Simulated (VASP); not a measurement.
# AgBr: convergence, self-consistent run

AgBr, Fm-3m (no. 225), 2 atoms in the cell. HSE06; PAW potentials Ag, Br (PBE set). VASP 6.6.1.

Wanted: energy within 2 meV/atom; gap on the mesh within 0.03 eV.

POSCAR:
```
AgBr
1.0
    0.0000000000      2.8701500000      2.8701500000
    2.8701500000      0.0000000000      2.8701500000
    2.8701500000      2.8701500000      0.0000000000
Ag Br
1 1
Direct
    0.0000000000      0.0000000000      0.0000000000
    0.5000000000      0.5000000000      0.5000000000
```

## How exact exchange is summed

| How exact exchange is summed | Energy less reference (meV/atom) | Gap on the mesh (eV) |
|---|---|---|
| default | 0.0 | 2.030 |
| NKREDX = 2 | -9.8 | 2.056 |
| NKREDY = 2 | -9.6 | 2.055 |
| NKREDZ = 2 | -34.6 | 2.053 |
| EVENONLY = T | -3.7 | 2.029 |
| ODDONLY = T | 13.8 | 2.028 |
| LMAXFOCK = 2 | 109.3 | 2.013 |
| LMAXFOCK = 6 | 0.0 | 2.030 |

Chosen: default.

## The input

INCAR.step1:
```
SYSTEM = AgBr
PREC     = Accurate       ! precision mode
ENCUT    = 450            ! plane-wave cutoff, eV
EDIFF    = 1E-5           ! SCF threshold, eV
ISMEAR   = 0              ! smearing method
SIGMA    = 0.02           ! smearing width, eV
LREAL    = .FALSE.        ! projectors in reciprocal space
LASPH    = .TRUE.         ! aspherical terms in the spheres
ALGO     = Normal         ! electronic algorithm
NELM     = 100            ! most SCF steps
ISIF     = 2              ! what is computed and relaxed
LWAVE    = .TRUE.         ! write WAVECAR
LCHARG   = .FALSE.        ! write CHGCAR
GGA      = PE             ! functional
```

INCAR.step2, as INCAR.step1 but for:
```
- EDIFF = 1E-5
- LWAVE = .TRUE.
+ EDIFF = 1E-7
+ LWAVE = .FALSE.
+ PRECFOCK = Fast
+ ISTART = 1
+ LHFCALC = .TRUE.
+ HFSCREEN = 0.2
```

KPOINTS:
```
k-points
0
Gamma
  4 4 4
```

Commands (each step's output is kept before the next begins):
```
cat potpaw_PBE.64/Ag/POTCAR potpaw_PBE.64/Br/POTCAR > POTCAR
cp INCAR.step1 INCAR
mpirun -np 1 vasp_std > vasp.out
cp INCAR.step2 INCAR
mpirun -np 1 vasp_std > vasp.out
```

The chosen input took VASP 6.6.1 110 s on 1 core (AMD EPYC 7R43 (Zen 3)), a shared host.

## An input that fails: NKRED = 2 on an odd mesh

VASP's message: internal error in FOCK_FCC: number of k-points incorrect 1 27 2 2 2 If you are not a developer, you should not encounter this problem. Please submit a bug report.

k mesh: 4 × 4 × 4 becomes 3 × 3 × 3.

Changes against the starting input:
```
(all steps)
+ NKRED = 2
(KPOINTS)
-k-points
+Automatic mesh
-  4 4 4
+  3 3 3
+  0 0 0
```
